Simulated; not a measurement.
Input deck for the program, then the block of the output on the nuclei.

The start is a structure deposited in the COD.

```yaml
crystal:
  lattice:
    - [6.5, 0.0, 0.0]
    - [0.0, 6.974, 0.0]
    - [-4.7533227984, 0.0, 6.5552860161]
  atoms:
    - { symbol: Th, position: [0.816, 0.155, 0.7172] }
    - { symbol: Th, position: [0.184, 0.655, 0.7828] }
    - { symbol: Th, position: [0.184, 0.845, 0.2828] }
    - { symbol: Th, position: [0.816, 0.345, 0.2172] }
    - { symbol: Si, position: [0.3097, 0.1616, 0.698] }
    - { symbol: Si, position: [0.6903, 0.6616, 0.802] }
    - { symbol: Si, position: [0.6903, 0.8384, 0.302] }
    - { symbol: Si, position: [0.3097, 0.3384, 0.198] }
    - { symbol: O, position: [0.1067, 0.3388, 0.61] }
    - { symbol: O, position: [0.8933, 0.8388, 0.89] }
    - { symbol: O, position: [0.8933, 0.6612, 0.39] }
    - { symbol: O, position: [0.1067, 0.1612, 0.11] }
    - { symbol: O, position: [0.3431, 0.106, 0.5197] }
    - { symbol: O, position: [0.6569, 0.606, 0.9803] }
    - { symbol: O, position: [0.6569, 0.894, 0.4803] }
    - { symbol: O, position: [0.3431, 0.394, 0.0197] }
    - { symbol: O, position: [0.6029, 0.2122, 0.8784] }
    - { symbol: O, position: [0.3971, 0.7122, 0.6216] }
    - { symbol: O, position: [0.3971, 0.7878, 0.1216] }
    - { symbol: O, position: [0.6029, 0.2878, 0.3784] }
    - { symbol: O, position: [0.8175, 0.4976, 0.7549] }
    - { symbol: O, position: [0.1825, 0.9976, 0.7451] }
    - { symbol: O, position: [0.1825, 0.5024, 0.2451] }
    - { symbol: O, position: [0.8175, 0.0024, 0.2549] }
kpoints:
  mp_grid: { grid: [4, 3, 3] }
scf:
  occupations: { method: fermi_dirac, width: 0.02 }
hamiltonian:
  xc: pbe
  pseudopotentials: { kind: paw }
output:
  forces: true
  stress: true
  populations: true
  efg: { quadrupole_moments_barn: { O: -0.02558 }, contact_densities: true }
relax:
  f_tol: 0.02
  max_steps: 60
```

```sh
dft run input.yaml --threads 1 --pin off --max-ram 3072MiB --backend cpu --events-out ev --progress --plain --runs-dir out
```

The run relaxes the ions first, and the block belongs to the relaxed positions.

Of the output, the block on the nuclei alone is shown; the set-up, the SCF iterations, energies, forces and stress are cut. One atom of each set with nearly equal values is shown.

```
--- PAW observables at the nuclei: V_zz in 10²¹ V/m², potentials from the cell's mean, atoms counted from 1 ---
  atom   1  Th V_zz =   +34.119796   η = 0.4741   by run symmetry: allowed
            electrostatic potential = -20415.649719 V   contact ρ = 31074678.594672 e/Å³
  atom   5  Si V_zz =    -1.886144   η = 0.5226   by run symmetry: allowed
            electrostatic potential = -1363.958770 V   contact ρ = 12803.111830 e/Å³
  atom   9  O  V_zz =    +3.205150   η = 0.3162   by run symmetry: allowed   C_q = -1.9825 MHz
            electrostatic potential = -627.829488 V   contact ρ = 2156.235403 e/Å³
  atom  13  O  V_zz =    +3.455840   η = 0.5537   by run symmetry: allowed   C_q = -2.1375 MHz
            electrostatic potential = -627.945525 V   contact ρ = 2156.191132 e/Å³
  atom  17  O  V_zz =    +4.213917   η = 0.6299   by run symmetry: allowed   C_q = -2.6064 MHz
            electrostatic potential = -628.011245 V   contact ρ = 2156.087432 e/Å³
  atom  21  O  V_zz =    +4.571902   η = 0.4795   by run symmetry: allowed   C_q = -2.8278 MHz
            electrostatic potential = -627.806415 V   contact ρ = 2156.088943 e/Å³
```

The relaxation (6 steps) took 3.5 min of wall time (3.4 min of CPU time) and 0.93 GiB at its peak, on 1 thread of Intel Xeon Platinum 8175M CPU @ 2.50GHz (Skylake/Cascade Lake) (x86_64; 48 cores open to the job, memory cap 3.0 GiB, no GPU), a shared host with a load of 0.8 a core.

Spin–orbit coupling is left out, which shifts gradients on Th by tens of per cent.
